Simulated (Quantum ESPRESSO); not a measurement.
# TiPt (Pm-3m) in Quantum ESPRESSO: equation of state, part 2 of 2

Quantum ESPRESSO 7.5.

**5. Single point, PBE, 16.26 Å³/atom**

Input file pw.in:

```
&CONTROL
  calculation = 'scf'
  prefix = 'pwscf'
  outdir = './tmp'
  pseudo_dir = './pseudo'
  tprnfor = .true.
  tstress = .true.
  disk_io = 'nowf'
/
&SYSTEM
  ibrav = 0
  nat = 2
  ntyp = 2
  ecutwfc = 55
  ecutrho = 440
  nbnd = 21
  occupations = 'smearing'
  smearing = 'fd'
  degauss = 0.00367493
/
&ELECTRONS
  conv_thr = 4d-10
  electron_maxstep = 120
  mixing_beta = 0.5
/
ATOMIC_SPECIES
Pt   195.0840 pt_pbe_v1.4.uspp.F.UPF
Ti    47.8670 ti_pbe_v1.4.uspp.F.UPF
CELL_PARAMETERS angstrom
   3.1920000000    0.0000000000    0.0000000000
   0.0000000000    3.1920000000    0.0000000000
   0.0000000000    0.0000000000    3.1920000000
ATOMIC_POSITIONS crystal
Pt     0.0000000000    0.0000000000    0.0000000000
Ti     0.5000000000    0.5000000000    0.5000000000
K_POINTS automatic
8 8 8 0 0 0
```

Potentials or basis: SSSP 1.3 efficiency PBE.

The run is started by

```console
> OMP_NUM_THREADS=1 pw.x -in pw.in > pw.out
```

pw.out:

```text
This program is part of the open-source Quantum ESPRESSO suite
     for quantum simulation of materials; please cite
[... 9 lines left out ...]
     --------------------
     sticks:   dense  smooth     PW     G-vecs:    dense   smooth      PW
     Sum        1281     641    193                34265    12053    2103

     Using Slab Decomposition

     bravais-lattice index     =            0
     lattice parameter (alat)  =       6.0320  a.u.
     unit-cell volume          =     219.4751 (a.u.)^3
     number of atoms/cell      =            2
     number of atomic types    =            2
     number of electrons       =        28.00
     number of Kohn-Sham states=           21
     kinetic-energy cutoff     =      55.0000  Ry
     charge density cutoff     =     440.0000  Ry
     scf convergence threshold =      4.0E-10
     mixing beta               =       0.5000
     number of iterations used =            8  plain     mixing
     Exchange-correlation=  SLA  PW   PBX  PBC
                           (   1   4   3   4   0   0   0)

     celldm(1)=   6.032006  celldm(2)=   0.000000  celldm(3)=   0.000000
     celldm(4)=   0.000000  celldm(5)=   0.000000  celldm(6)=   0.000000

     crystal axes: (cart. coord. in units of alat)
               a(1) = (   1.000000   0.000000   0.000000 )
               a(2) = (   0.000000   1.000000   0.000000 )
               a(3) = (   0.000000   0.000000   1.000000 )

     reciprocal axes: (cart. coord. in units 2 pi/alat)
               b(1) = (  1.000000  0.000000  0.000000 )
               b(2) = (  0.000000  1.000000  0.000000 )
               b(3) = (  0.000000  0.000000  1.000000 )

     PseudoPot. # 1 for Pt read from file:
     pt_pbe_v1.4.uspp.F.UPF
     Pseudo is Ultrasoft + core correction, Zval = 16.0
     Generated by new atomic code, or converted to UPF format
     Using radial grid of  985 points,  6 beta functions with:
                l(1) =   0
                l(2) =   0
                l(3) =   1
                l(4) =   1
                l(5) =   2
                l(6) =   2
     Q(r) pseudized with  8 coefficients,  rinner =    1.300   1.300   1.300
                                                       1.300   1.300

     PseudoPot. # 2 for Ti read from file:
     ti_pbe_v1.4.uspp.F.UPF
     Pseudo is Ultrasoft + core correction, Zval = 12.0
     Generated by new atomic code, or converted to UPF format
     Using radial grid of  851 points,  6 beta functions with:
                l(1) =   0
                l(2) =   0
                l(3) =   1
                l(4) =   1
                l(5) =   2
                l(6) =   2
     Q(r) pseudized with  6 coefficients,  rinner =    1.000   1.000   1.000
                                                       1.000   1.000

     atomic species   valence    mass     pseudopotential
     Pt               16.00   195.08400     Pt( 1.00)
     Ti               12.00    47.86700     Ti( 1.00)

     48 Sym. Ops., with inversion, found

   Cartesian axes

     site n.     atom                  positions (alat units)
         1        Pt     tau(   1) = (   0.0000000   0.0000000   0.0000000  )
         2        Ti     tau(   2) = (   0.5000000   0.5000000   0.5000000  )

     number of k points=    35  Fermi-Dirac smearing, width (Ry)=  0.0037
                       cart. coord. in units 2pi/alat
        k(    1) = (   0.0000000   0.0000000   0.0000000), wk =   0.0039062
        k(    2) = (   0.0000000   0.0000000   0.1250000), wk =   0.0234375
        k(    3) = (   0.0000000   0.0000000   0.2500000), wk =   0.0234375
        k(    4) = (   0.0000000   0.0000000   0.3750000), wk =   0.0234375
        k(    5) = (   0.0000000   0.0000000  -0.5000000), wk =   0.0117188
        k(    6) = (   0.0000000   0.1250000   0.1250000), wk =   0.0468750
[... 27 lines left out ...]
        k(   34) = (   0.3750000  -0.5000000  -0.5000000), wk =   0.0234375
        k(   35) = (  -0.5000000  -0.5000000  -0.5000000), wk =   0.0039062

     Dense  grid:    34265 G-vectors     FFT dimensions: (  45,  45,  45)

     Smooth grid:    12053 G-vectors     FFT dimensions: (  30,  30,  30)

     Check: negative core charge=   -0.000002

     Initial potential from superposition of free atoms

     starting charge      26.4999, renormalised to      28.0000

     negative rho (up, down):  1.939E-01 0.000E+00
     Starting wfcs are   22 randomized atomic wfcs

     Self-consistent Calculation

     iteration #  1     ecut=    55.00 Ry     beta= 0.50
     Davidson diagonalization with overlap
     ethr =  1.00E-02,  avg # of iterations =  2.7

     negative rho (up, down):  1.644E-01 0.000E+00

     total energy              =    -321.90262849 Ry
     estimated scf accuracy    <      14.28188958 Ry

     iteration #  2     ecut=    55.00 Ry     beta= 0.50
     Davidson diagonalization with overlap
     ethr =  1.00E-02,  avg # of iterations =  3.1
[... 123 lines left out ...]
     iteration # 16     ecut=    55.00 Ry     beta= 0.50
     Davidson diagonalization with overlap
     ethr =  7.26E-11,  avg # of iterations =  1.7

     negative rho (up, down):  1.727E-01 0.000E+00

     End of self-consistent calculation

          k = 0.0000 0.0000 0.0000 (  1503 PWs)   bands (ev):

   -39.6420 -35.0495 -35.0495 -35.0495 -15.7991 -15.7991 -15.7991   9.3888
    12.4459  12.4459  15.0350  15.0350  15.0350  18.6230  18.6230  20.1821
    20.1821  20.1821  25.4249  25.4249  25.4249

          k = 0.0000 0.0000 0.1250 (  1486 PWs)   bands (ev):

   -39.6406 -35.0558 -35.0488 -35.0488 -15.8228 -15.7982 -15.7982   9.6808
    12.5594  12.6313  14.9727  14.9727  15.1037  18.4135  18.6874  19.7496
    19.7496  20.0671  24.1977  26.2308  26.2308
[... 67 lines left out ...]
          k = 0.0000 0.3750-0.5000 (  1524 PWs)   bands (ev):

   -39.6183 -35.0947 -35.0879 -35.0416 -15.9314 -15.9073 -15.7794  12.2337
    12.4190  13.9544  14.0298  15.5393  16.9387  17.3489  18.6900  18.7873
    20.1544  20.2610  20.3922  24.5633  27.3048

          k = 0.0000-0.5000-0.5000 (  1516 PWs)   bands (ev):

   -39.6158 -35.0952 -35.0952 -35.0411 -15.9267 -15.9267 -15.7771  12.1873
    12.2498  13.8552  13.8552  16.5066  17.1299  18.0328  18.0328  19.0109
    20.1162  20.4068  20.4068  23.8240  26.7388

          k = 0.1250 0.1250 0.1250 (  1484 PWs)   bands (ev):

   -39.6375 -35.0555 -35.0555 -35.0532 -15.8248 -15.8172 -15.8172  10.2376
    12.8809  12.8809  14.7633  14.7633  15.1629  18.5102  18.5102  18.7860
    19.7610  19.7610  25.4987  25.4987  25.5103
[... 43 lines left out ...]
          k = 0.1250 0.3750-0.5000 (  1522 PWs)   bands (ev):

   -39.6164 -35.0941 -35.0871 -35.0488 -15.9304 -15.9066 -15.8008  12.5517
    12.5785  13.8412  13.9265  15.4654  16.9476  17.0703  18.2461  18.9423
    20.0439  20.9511  21.1798  24.4578  27.2530

          k = 0.1250-0.5000-0.5000 (  1516 PWs)   bands (ev):

   -39.6140 -35.0944 -35.0944 -35.0482 -15.9263 -15.9263 -15.7988  12.3983
    12.5326  13.7698  13.7698  16.5159  17.1639  17.5158  17.5158  19.1432
    20.1250  21.2073  21.2073  23.6485  26.6556

          k = 0.2500 0.2500 0.2500 (  1520 PWs)   bands (ev):

   -39.6239 -35.0699 -35.0699 -35.0677 -15.8661 -15.8610 -15.8610  12.3007
    13.8405  13.8405  14.0873  14.1551  14.1551  18.5042  18.5042  19.2042
    19.2042  19.5768  25.0092  25.2372  25.2372
[... 19 lines left out ...]
          k = 0.2500 0.3750-0.5000 (  1506 PWs)   bands (ev):

   -39.6116 -35.0926 -35.0852 -35.0661 -15.9278 -15.9049 -15.8521  12.8608
    13.5209  13.5902  13.7340  15.2565  16.6094  16.9149  17.8326  19.3513
    20.0129  22.1996  22.4804  24.2695  27.2144

          k = 0.2500-0.5000-0.5000 (  1528 PWs)   bands (ev):

   -39.6094 -35.0924 -35.0924 -35.0654 -15.9252 -15.9252 -15.8508  12.7654
    13.5122  13.5711  13.5711  16.5386  16.7611  16.7611  17.2124  19.5064
    20.1464  22.7916  22.7916  23.1319  26.5039

          k = 0.3750 0.3750 0.3750 (  1517 PWs)   bands (ev):

   -39.6088 -35.0840 -35.0839 -35.0839 -15.9052 -15.9052 -15.9028  13.1406
    13.4782  13.4782  14.9075  15.1042  15.1042  17.6004  17.6004  19.8074
    19.8074  22.3184  23.8733  25.2243  25.2243

          k = 0.3750 0.3750-0.5000 (  1514 PWs)   bands (ev):

   -39.6068 -35.0911 -35.0835 -35.0831 -15.9252 -15.9046 -15.9017  13.1143
    13.3946  13.4644  14.9573  15.0662  16.3240  16.8361  17.4994  19.8130
    20.0591  22.5976  23.8336  24.5295  26.6275

          k = 0.3750-0.5000-0.5000 (  1520 PWs)   bands (ev):

   -39.6048 -35.0905 -35.0905 -35.0826 -15.9241 -15.9241 -15.9024  13.1453
    13.3821  13.3821  14.9158  16.2457  16.2457  16.5614  17.0789  19.9552
    20.1680  22.3458  24.6174  24.6174  26.5594

          k =-0.5000-0.5000-0.5000 (  1472 PWs)   bands (ev):

   -39.6029 -35.0896 -35.0896 -35.0896 -15.9237 -15.9237 -15.9237  13.3065
    13.3065  13.3065  16.0670  16.0670  16.0670  16.5709  16.5709  20.1769
    20.1769  21.8587  26.1253  26.1253  26.1253

     the Fermi energy is    17.9873 ev

!    total energy              =    -330.06216690 Ry
     estimated scf accuracy    <          4.0E-12 Ry
     smearing contrib. (-TS)   =      -0.00200938 Ry
     internal energy E=F+TS    =    -330.06015752 Ry

     The total energy is F=E-TS. E is the sum of the following terms:
     one-electron contribution =     -66.50429752 Ry
     hartree contribution      =      50.56866766 Ry
     xc contribution           =     -74.92343028 Ry
     ewald contribution        =    -239.20109737 Ry

     convergence has been achieved in  16 iterations

     negative rho (up, down):  1.727E-01 0.000E+00

     Forces acting on atoms (cartesian axes, Ry/au):

     atom    1 type  1   force =     0.00000000    0.00000000    0.00000000
     atom    2 type  2   force =     0.00000000    0.00000000    0.00000000

     Total force =     0.000000     Total SCF correction =     0.000000

     Computing stress (Cartesian axis) and pressure

     negative rho (up, down):  1.727E-01 0.000E+00
          total   stress  (Ry/bohr**3)                   (kbar)     P=      -22.56
  -0.00015335   0.00000000   0.00000000          -22.56        0.00        0.00
   0.00000000  -0.00015335   0.00000000            0.00      -22.56        0.00
   0.00000000   0.00000000  -0.00015335            0.00        0.00      -22.56

=------------------------------------------------------------------------------=
   JOB DONE.
=------------------------------------------------------------------------------=
```

Run time: 32 s. Hardware: 1 thread of Arm Neoverse V1, shared host; peak memory 0.16 GiB.

Results:

```
Free energy            : -4490.7246 eV
Pressure               : -2.3 GPa
Band gap on the k mesh : none (metal or under the smearing width)
```

**6. Single point, PBE, 16.59 Å³/atom**

pw.in, as its differences from that of step 5:

```diff
@@ -29,5 +29,5 @@
 CELL_PARAMETERS angstrom
-   3.1920000000    0.0000000000    0.0000000000
-   0.0000000000    3.1920000000    0.0000000000
-   0.0000000000    0.0000000000    3.1920000000
+   3.2131396889    0.0000000000    0.0000000000
+   0.0000000000    3.2131396889    0.0000000000
+   0.0000000000    0.0000000000    3.2131396889
 ATOMIC_POSITIONS crystal
```

Potentials or basis: SSSP 1.3 efficiency PBE.

The run is started by

```console
> OMP_NUM_THREADS=1 pw.x -in pw.in > pw.out
```

It took 34 s on 1 thread of Arm Neoverse V1, shared host; peak memory 0.17 GiB.

It converged, with:

* Free energy: -4490.7090 eV
* Pressure: -5.5 GPa
* Band gap on the k mesh: none (metal or under the smearing width)

**7. Single point, PBE, 16.91 Å³/atom**

pw.in, as its differences from that of step 6:

```diff
@@ -29,5 +29,5 @@
 CELL_PARAMETERS angstrom
-   3.2131396889    0.0000000000    0.0000000000
-   0.0000000000    3.2131396889    0.0000000000
-   0.0000000000    0.0000000000    3.2131396889
+   3.2340048170    0.0000000000    0.0000000000
+   0.0000000000    3.2340048170    0.0000000000
+   0.0000000000    0.0000000000    3.2340048170
 ATOMIC_POSITIONS crystal
```

The run is started by

```console
> OMP_NUM_THREADS=1 pw.x -in pw.in > pw.out
```

It took 33 s on 1 thread of Arm Neoverse V1, shared host; peak memory 0.17 GiB.

It converged, with:

```yaml
Free_energy: -4490.6809 eV
Pressure: -8.4 GPa
Band_gap_on_the_k_mesh: none (metal or under the smearing width)
```

**8. Single point, PBE, 17.24 Å³/atom**

pw.in, as its differences from that of step 7:

```diff
@@ -29,5 +29,5 @@
 CELL_PARAMETERS angstrom
-   3.2340048170    0.0000000000    0.0000000000
-   0.0000000000    3.2340048170    0.0000000000
-   0.0000000000    0.0000000000    3.2340048170
+   3.2546041292    0.0000000000    0.0000000000
+   0.0000000000    3.2546041292    0.0000000000
+   0.0000000000    0.0000000000    3.2546041292
 ATOMIC_POSITIONS crystal
```

The run is started by

```console
> OMP_NUM_THREADS=1 pw.x -in pw.in > pw.out
```

It took 37 s on 1 thread of Arm Neoverse V1, shared host; peak memory 0.17 GiB.

Results (log left out):

```yaml
Free_energy: -4490.6416 eV
Pressure: -11.0 GPa
Band_gap_on_the_k_mesh: none (metal or under the smearing width)
```

**9. Equation of state, PBE**

Potentials or basis: SSSP 1.3 efficiency PBE.

No new run: the results of the series are fitted here.

Results:

| Item | Value |
| --- | --- |
| Equilibrium volume | 16.06 Å³/atom |
| Bulk modulus | 183 GPa |
| Pressure derivative of the bulk modulus | 4.6 |

Energy against volume, from the lowest point:
```csv
volume (Å³/atom),energy (meV/atom)
15.286,23.05
15.611,7.12
15.936,0.00
16.261,0.75
16.587,8.51
16.912,22.55
17.237,42.20
```

Spin-orbit coupling is left out, which matters for the levels of Pt.
